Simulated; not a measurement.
A relaxation computed with an electronic-structure code, from input to last step.

```yaml
crystal:
  lattice:
    - [4.3797259441, 4.3797259441, 4.3797259441]
    - [-4.3797259441, 4.3797259441, -4.3797259441]
    - [-4.3797259441, -4.3797259441, 4.3797259441]
  atoms:
    - { symbol: Si, position: [0.25, 0.0, 0.0] }
    - { symbol: Si, position: [0.25, 0.75, 0.25] }
    - { symbol: Si, position: [0.5, 0.75, 0.0] }
    - { symbol: Si, position: [0.25, 0.5, 0.5] }
    - { symbol: Si, position: [0.5, 0.5, 0.25] }
    - { symbol: Si, position: [0.75, 0.5, 0.0] }
    - { symbol: Si, position: [0.25, 0.25, 0.75] }
    - { symbol: Si, position: [0.5, 0.25, 0.5] }
    - { symbol: Si, position: [0.75, 0.25, 0.25] }
    - { symbol: Si, position: [0.0, 0.25, 0.0] }
    - { symbol: Si, position: [0.5, 0.0, 0.75] }
    - { symbol: Si, position: [0.75, 0.0, 0.5] }
    - { symbol: Si, position: [0.0, 0.0, 0.25] }
    - { symbol: Si, position: [0.75, 0.75, 0.75] }
    - { symbol: Si, position: [0.0, 0.75, 0.5] }
    - { symbol: Si, position: [0.0, 0.5, 0.75] }
    - { symbol: C, position: [0.5, 0.25, 0.25] }
    - { symbol: C, position: [0.5, 0.0, 0.5] }
    - { symbol: C, position: [0.75, 0.0, 0.25] }
    - { symbol: C, position: [0.5, 0.75, 0.75] }
    - { symbol: C, position: [0.75, 0.75, 0.5] }
    - { symbol: C, position: [0.0, 0.75, 0.25] }
    - { symbol: C, position: [0.5, 0.5, 0.0] }
    - { symbol: C, position: [0.75, 0.5, 0.75] }
    - { symbol: C, position: [0.0, 0.5, 0.5] }
    - { symbol: C, position: [0.25, 0.5, 0.25] }
    - { symbol: C, position: [0.75, 0.25, 0.0] }
    - { symbol: C, position: [0.0, 0.25, 0.75] }
    - { symbol: C, position: [0.25, 0.25, 0.5] }
    - { symbol: C, position: [0.0, 0.0, 0.0] }
    - { symbol: C, position: [0.25, 0.0, 0.75] }
    - { symbol: C, position: [0.25, 0.75, 0.0] }
    - { symbol: Li, position: [0.7635631079, -0.0030409742, 0.0196617067], spin: 1.0 }
basis:
  ecutwfc: 420
  xc_grid: 2
kpoints:
  mp_grid: { grid: [2, 2, 2], shift: [0.5, 0.5, 0.5] }
hamiltonian:
  xc: pbe
scf:
  occupations: { method: gaussian, width: 0.02 }
output:
  forces: true
  stress: false
  eigenvalues: true
  populations: true
  write_density: true
  write_potential: true
  elf: true
  volumetric_format: npy
magnetization:
  spin_polarized: true
relax:
  adjacent_minimum: "off"
  f_tol: 0.02
  max_steps: 60
```

```bash
dft run input.yaml --threads 4 --pin off --max-ram 10240MiB --backend cpu --events-out ev --progress --plain --runs-dir out
```

Level of theory: DFT PBE, scalar-relativistic, plane waves, PAW.

The cell holds a point defect: Li interstitial, neutral.

Of 6 frames 6 are shown, positions in Å and forces in eV/Å; the SCF threshold varies from step to step.

```xyz
33
Lattice="4.3797 4.3797 4.3797 -4.3797 4.3797 -4.3797 -4.3797 -4.3797 4.3797" Properties=species:S:1:pos:R:3:forces:R:3 pbc="T T T" step=1 free_energy_over_end_meV_per_atom=22.19
Si    1.0949    1.0949    1.0949    0.2276    0.2286    0.2315
Si   -3.2848    3.2848   -1.0949    0.0002   -0.0002    0.0224
Si   -1.0949    5.4747   -1.0949    0.0508   -2.4512   -0.1381
Si   -3.2848    1.0949    1.0949    0.2216   -0.2247   -0.2238
Si   -1.0949    3.2848    1.0949   -0.0020   -0.0031   -0.0166
Si    1.0949    5.4747    1.0949   -0.2231    0.2205   -0.2223
Si   -3.2848   -1.0949    3.2848   -0.0002   -0.0088    0.0191
Si   -1.0949    1.0949    3.2848    0.0038    0.0036    0.0222
Si    1.0949    3.2848    3.2848   -2.2918    0.0727   -0.1353
Si   -1.0949    1.0949   -1.0949   -0.0320    2.0233   -0.1064
Si   -1.0949   -1.0949    5.4747   -0.0029    0.0189   -1.5760
Si    1.0949    1.0949    5.4747   -0.2345   -0.2332    0.2319
Si   -1.0949   -1.0949    1.0949    0.0242    0.0526    3.3820
Si   -3.2848    3.2848    3.2848    2.1546   -0.0105   -0.1070
Si   -5.4747    1.0949   -1.0949   -0.0048    0.0032    0.0193
Si   -5.4747   -1.0949    1.0949    0.0009   -0.0060   -0.0167
C     0.0000    2.1899    2.1899    0.1216   -0.0521   -0.0215
C     0.0000    0.0000    4.3797    0.0530    0.0495    0.0950
C     2.1899    2.1899    4.3797   -0.2889   -0.2866    0.2804
C    -4.3797    2.1899    2.1899   -0.3075    0.2997    0.3262
C    -2.1899    4.3797    2.1899   -0.1158    0.0488   -0.0310
C    -4.3797    2.1899   -2.1899    0.0145   -0.0234   -0.1256
C     0.0000    4.3797    0.0000    0.0145    0.1195    0.0425
C    -2.1899    2.1899    4.3797   -0.1130   -0.0237    0.0426
C    -4.3797    0.0000    0.0000    0.1189    0.0164    0.0479
C    -2.1899    2.1899    0.0000   -0.0256   -0.1115    0.0481
C     2.1899    4.3797    2.1899    0.3395   -0.3471    0.3621
C    -4.3797   -2.1899    2.1899    0.0525   -0.1130   -0.0310
C    -2.1899    0.0000    2.1899   -0.0248    0.0160   -0.1272
C     0.0000    0.0000    0.0000    0.0112    0.0102    0.0234
C    -2.1899   -2.1899    4.3797   -0.0497   -0.0533    0.0957
C    -2.1899    4.3797   -2.1899   -0.0482    0.1237   -0.0214
Li    3.2714    3.2448    3.4436    0.3559    0.6414   -2.3924
33
Lattice="4.3797 4.3797 4.3797 -4.3797 4.3797 -4.3797 -4.3797 -4.3797 4.3797" Properties=species:S:1:pos:R:3:forces:R:3 pbc="T T T" step=2 free_energy_over_end_meV_per_atom=6.20
Si    1.0919    1.0915    1.0937    0.0392    0.0386    0.0418
Si   -3.2860    3.2831   -1.0922   -0.0020    0.0043   -0.0049
Si   -1.0958    5.4243   -1.0977    0.0141   -1.0009   -0.0113
Si   -3.2893    1.0988    1.1016    0.0637   -0.0645   -0.0586
Si   -1.0949    3.2840    1.0948   -0.0011    0.0021   -0.0040
Si    1.0993    5.4696    1.1018   -0.0695    0.0684   -0.0637
Si   -3.2839   -1.0948    3.2879    0.0031   -0.0022   -0.0065
Si   -1.0960    1.0937    3.2877    0.0030   -0.0015   -0.0048
Si    1.0448    3.2845    3.2825   -0.9043    0.0155   -0.0122
Si   -1.0939    1.1440   -1.0972   -0.0134    0.7509   -0.0059
Si   -1.0947   -1.0945    5.4329   -0.0028    0.0003   -0.5344
Si    1.0970    1.0967    5.4739   -0.0299   -0.0305    0.0328
Si   -1.0950   -1.0940    1.1406    0.0042    0.0066    1.6292
Si   -3.2347    3.2865    3.2821    0.8234   -0.0124   -0.0042
Si   -5.4739    1.0960   -1.0920   -0.0035    0.0039   -0.0066
Si   -5.4750   -1.0957    1.0949    0.0007    0.0002   -0.0037
C    -0.0120    2.1775    2.1805    0.0845    0.1082    0.0958
C     0.0095    0.0092    4.3725   -0.0846   -0.0832    0.0671
C     2.1931    2.1934    4.3723   -0.4089   -0.4124    0.4448
C    -4.3889    2.1996    2.2008    0.0731   -0.0884   -0.0528
C    -2.1771    4.3917    2.1798   -0.0944   -0.1104    0.1020
C    -4.3708    2.1802   -2.1800   -0.0858    0.0890   -0.0597
C     0.0098    4.3707    0.0115   -0.0860    0.0475   -0.0944
C    -2.1819    2.1795    4.3912   -0.0423    0.0857   -0.0910
C    -4.3888    0.0098    0.0119    0.0516   -0.0865   -0.0960
C    -2.2001    2.1977    0.0116    0.0851   -0.0458   -0.0913
C     2.2001    4.3697    2.2016   -0.0586    0.0452   -0.0296
C    -4.3678   -2.1781    2.1803   -0.1075   -0.0885    0.0978
C    -2.1997    0.0091    2.2006    0.0921   -0.0888   -0.0694
C    -0.0046   -0.0046   -0.0092    0.2524    0.2490    0.3053
C    -2.1994   -2.1997    4.3736    0.0801    0.0812    0.0568
C    -2.2021    4.3670   -2.1994    0.1098    0.0899    0.0985
Li    3.2754    3.2549    3.4054    0.2147    0.4296   -1.6672
33
Lattice="4.3797 4.3797 4.3797 -4.3797 4.3797 -4.3797 -4.3797 -4.3797 4.3797" Properties=species:S:1:pos:R:3:forces:R:3 pbc="T T T" step=3 free_energy_over_end_meV_per_atom=0.51
Si    1.0965    1.0957    1.1024   -0.0626   -0.0583   -0.0932
Si   -3.2857    3.2837   -1.0887    0.0018    0.0001    0.0024
Si   -1.0947    5.3901   -1.0984   -0.0046    0.0279    0.0853
Si   -3.2814    1.0897    1.0962   -0.0666    0.0749    0.0461
Si   -1.0956    3.2834    1.0963   -0.0002   -0.0010    0.0065
Si    1.0902    5.4776    1.0958    0.0709   -0.0629    0.0466
Si   -3.2844   -1.0970    3.2907   -0.0030   -0.0012    0.0025
Si   -1.0950    1.0938    3.2910    0.0005    0.0010    0.0021
Si    1.0124    3.2856    3.2817    0.0253   -0.0200    0.0810
Si   -1.0949    1.1730   -1.0975   -0.0040   -0.0079    0.0734
Si   -1.0949   -1.0946    5.4086   -0.0029   -0.0143   -0.0536
Si    1.0936    1.0928    5.4809    0.0634    0.0681   -0.0908
Si   -1.0946   -1.0937    1.1849   -0.0059   -0.0261    0.0333
Si   -3.2043    3.2855    3.2820   -0.0170   -0.0194    0.0775
Si   -5.4756    1.0952   -1.0890   -0.0008   -0.0041    0.0028
Si   -5.4750   -1.0966    1.0964   -0.0002   -0.0002    0.0062
C    -0.0172    2.1780    2.1825    0.0140    0.0257    0.0254
C     0.0097    0.0091    4.3721   -0.0366   -0.0363    0.0043
C     2.1885    2.1886    4.3796   -0.1523   -0.1635    0.2176
C    -4.3804    2.1900    2.1927    0.0645   -0.0785   -0.0248
C    -2.1733    4.3903    2.1820   -0.0120   -0.0256    0.0252
C    -4.3704    2.1794   -2.1686   -0.0242    0.0235   -0.0277
C     0.0091    4.3639    0.0125   -0.0278    0.0169   -0.0253
C    -2.1769    2.1798    4.3920   -0.0134    0.0293   -0.0275
C    -4.3947    0.0087    0.0127    0.0151   -0.0284   -0.0263
C    -2.1995    2.2019    0.0124    0.0303   -0.0119   -0.0288
C     2.1905    4.3784    2.1932   -0.0635    0.0508   -0.0209
C    -4.3688   -2.1749    2.1823   -0.0275   -0.0103    0.0268
C    -2.2003    0.0092    2.2118    0.0231   -0.0236   -0.0281
C     0.0012    0.0011    0.0002    0.1053    0.0954    0.1737
C    -2.1996   -2.2002    4.3729    0.0369    0.0370    0.0048
C    -2.2014    4.3610   -2.1975    0.0243    0.0159    0.0242
Li    3.2815    3.2729    3.3345    0.0498    0.1274   -0.5213
33
Lattice="4.3797 4.3797 4.3797 -4.3797 4.3797 -4.3797 -4.3797 -4.3797 4.3797" Properties=species:S:1:pos:R:3:forces:R:3 pbc="T T T" step=4 free_energy_over_end_meV_per_atom=0.00
Si    1.0955    1.0946    1.1009    0.0157    0.0155    0.0173
Si   -3.2853    3.2835   -1.0900    0.0013   -0.0003   -0.0006
Si   -1.0954    5.3934   -1.0902    0.0026   -0.0109    0.0004
Si   -3.2839    1.0924    1.0986    0.0125   -0.0132   -0.0109
Si   -1.0953    3.2835    1.0998    0.0002   -0.0002   -0.0013
Si    1.0931    5.4748    1.0985   -0.0118    0.0110   -0.0096
Si   -3.2851   -1.0961    3.2898   -0.0011    0.0005   -0.0005
Si   -1.0954    1.0936    3.2898   -0.0002    0.0016   -0.0008
Si    1.0145    3.2836    3.2895   -0.0112    0.0025    0.0005
Si   -1.0953    1.1739   -1.0903   -0.0030    0.0087    0.0023
Si   -1.0953   -1.0961    5.3991   -0.0011   -0.0012   -0.0055
Si    1.0937    1.0928    5.4806   -0.0176   -0.0178    0.0187
Si   -1.0954   -1.0962    1.1796    0.0006    0.0008    0.0091
Si   -3.2051    3.2836    3.2894    0.0086   -0.0029    0.0021
Si   -5.4750    1.0938   -1.0899    0.0006   -0.0009   -0.0003
Si   -5.4751   -1.0962    1.0998    0.0002    0.0004   -0.0014
C    -0.0149    2.1797    2.1860    0.0069   -0.0087   -0.0101
C     0.0086    0.0078    4.3703    0.0066    0.0067    0.0047
C     2.1868    2.1860    4.3870    0.0190    0.0193   -0.0179
C    -4.3773    2.1860    2.1918   -0.0198    0.0185    0.0204
C    -2.1756    4.3873    2.1860   -0.0091    0.0114   -0.0119
C    -4.3714    2.1798   -2.1709    0.0077   -0.0068   -0.0001
C     0.0085    4.3645    0.0139    0.0037   -0.0002    0.0023
C    -2.1763    2.1796    4.3936    0.0007   -0.0024    0.0019
C    -4.3942    0.0077    0.0139    0.0006    0.0041    0.0027
C    -2.1993    2.2027    0.0139   -0.0028    0.0000    0.0023
C     2.1867    4.3814    2.1917    0.0195   -0.0207    0.0215
C    -4.3712   -2.1765    2.1860    0.0104   -0.0084   -0.0109
C    -2.1990    0.0075    2.2089   -0.0082    0.0092   -0.0015
C     0.0022    0.0014    0.0072   -0.0177   -0.0174   -0.0149
C    -2.1994   -2.2002    4.3704   -0.0045   -0.0045    0.0026
C    -2.1991    4.3640   -2.1937   -0.0098    0.0073   -0.0111
Li    3.2843    3.2837    3.2892    0.0008   -0.0009    0.0004
33
Lattice="4.3797 4.3797 4.3797 -4.3797 4.3797 -4.3797 -4.3797 -4.3797 4.3797" Properties=species:S:1:pos:R:3:forces:R:3 pbc="T T T" step=5 free_energy_over_end_meV_per_atom=0.00
Si    1.0955    1.0946    1.1009    0.0157    0.0155    0.0172
Si   -3.2853    3.2835   -1.0900    0.0013   -0.0003   -0.0006
Si   -1.0954    5.3934   -1.0902    0.0026   -0.0109    0.0004
Si   -3.2839    1.0924    1.0986    0.0125   -0.0132   -0.0109
Si   -1.0953    3.2835    1.0998    0.0002   -0.0002   -0.0014
Si    1.0931    5.4748    1.0985   -0.0118    0.0110   -0.0096
Si   -3.2851   -1.0961    3.2898   -0.0011    0.0006   -0.0005
Si   -1.0954    1.0936    3.2898   -0.0003    0.0016   -0.0008
Si    1.0145    3.2836    3.2895   -0.0112    0.0026    0.0006
Si   -1.0953    1.1739   -1.0903   -0.0030    0.0088    0.0023
Si   -1.0953   -1.0961    5.3991   -0.0011   -0.0012   -0.0055
Si    1.0937    1.0928    5.4806   -0.0176   -0.0178    0.0187
Si   -1.0954   -1.0962    1.1796    0.0006    0.0008    0.0090
Si   -3.2051    3.2836    3.2894    0.0086   -0.0030    0.0021
Si   -5.4750    1.0938   -1.0899    0.0006   -0.0009   -0.0002
Si   -5.4751   -1.0962    1.0998    0.0001    0.0003   -0.0015
C    -0.0149    2.1797    2.1860    0.0068   -0.0088   -0.0101
C     0.0086    0.0078    4.3703    0.0067    0.0067    0.0047
C     2.1868    2.1860    4.3870    0.0191    0.0194   -0.0179
C    -4.3773    2.1860    2.1918   -0.0198    0.0185    0.0204
C    -2.1756    4.3873    2.1860   -0.0090    0.0115   -0.0119
C    -4.3714    2.1798   -2.1709    0.0077   -0.0068   -0.0001
C     0.0085    4.3645    0.0139    0.0037   -0.0002    0.0023
C    -2.1763    2.1796    4.3936    0.0006   -0.0024    0.0019
C    -4.3942    0.0077    0.0139    0.0006    0.0041    0.0027
C    -2.1993    2.2027    0.0139   -0.0028    0.0000    0.0023
C     2.1867    4.3814    2.1917    0.0195   -0.0207    0.0215
C    -4.3712   -2.1765    2.1860    0.0105   -0.0084   -0.0109
C    -2.1990    0.0075    2.2089   -0.0082    0.0091   -0.0015
C     0.0022    0.0014    0.0072   -0.0178   -0.0175   -0.0149
C    -2.1994   -2.2002    4.3704   -0.0045   -0.0045    0.0025
C    -2.1991    4.3640   -2.1937   -0.0098    0.0073   -0.0111
Li    3.2843    3.2837    3.2892    0.0008   -0.0010    0.0008
33
Lattice="4.3797 4.3797 4.3797 -4.3797 4.3797 -4.3797 -4.3797 -4.3797 4.3797" Properties=species:S:1:pos:R:3:forces:R:3 pbc="T T T" step=6 free_energy_over_end_meV_per_atom=0.00
Si    1.0959    1.0951    1.1012    0.0000    0.0000   -0.0001
Si   -3.2852    3.2836   -1.0901    0.0000    0.0000    0.0000
Si   -1.0953    5.3931   -1.0901    0.0000    0.0002    0.0000
Si   -3.2838    1.0923    1.0983   -0.0001    0.0001    0.0001
Si   -1.0953    3.2836    1.0997    0.0000    0.0000    0.0000
Si    1.0931    5.4749    1.0983    0.0001   -0.0001    0.0001
Si   -3.2852   -1.0961    3.2896    0.0000    0.0000    0.0000
Si   -1.0953    1.0937    3.2896    0.0000    0.0000    0.0000
Si    1.0142    3.2836    3.2896    0.0002    0.0000    0.0000
Si   -1.0953    1.1741   -1.0901    0.0000   -0.0002    0.0000
Si   -1.0953   -1.0961    5.3991    0.0000    0.0000    0.0001
Si    1.0931    1.0923    5.4809    0.0000    0.0000    0.0000
Si   -1.0953   -1.0961    1.1801    0.0000    0.0000   -0.0003
Si   -3.2049    3.2836    3.2896   -0.0002    0.0000    0.0000
Si   -5.4751    1.0937   -1.0901    0.0000    0.0000    0.0000
Si   -5.4751   -1.0961    1.0997    0.0000    0.0000    0.0000
C    -0.0146    2.1795    2.1855   -0.0001    0.0000   -0.0001
C     0.0087    0.0079    4.3703    0.0000    0.0000   -0.0001
C     2.1872    2.1864    4.3868   -0.0003   -0.0002    0.0003
C    -4.3779    2.1864    2.1925    0.0003   -0.0003   -0.0003
C    -2.1760    4.3877    2.1855    0.0001    0.0000   -0.0001
C    -4.3710    2.1795   -2.1708    0.0000    0.0000    0.0002
C     0.0087    4.3643    0.0140    0.0000   -0.0002    0.0000
C    -2.1760    2.1795    4.3937    0.0001    0.0000    0.0000
C    -4.3944    0.0079    0.0140   -0.0002    0.0000    0.0000
C    -2.1994    2.2029    0.0140    0.0000    0.0002    0.0000
C     2.1872    4.3807    2.1925   -0.0003    0.0003   -0.0002
C    -4.3710   -2.1768    2.1855    0.0000    0.0001   -0.0001
C    -2.1994    0.0079    2.2089    0.0000    0.0000    0.0002
C     0.0018    0.0010    0.0070    0.0002    0.0003    0.0003
C    -2.1994   -2.2002    4.3703    0.0000    0.0000   -0.0001
C    -2.1994    4.3643   -2.1942    0.0000   -0.0001    0.0000
Li    3.2844    3.2836    3.2896    0.0000    0.0000    0.0001
```

It took 32 s on 4 threads of Intel(R) Xeon(R) 6975P-C (Granite Rapids), on a shared host, peak memory 1.1 GiB.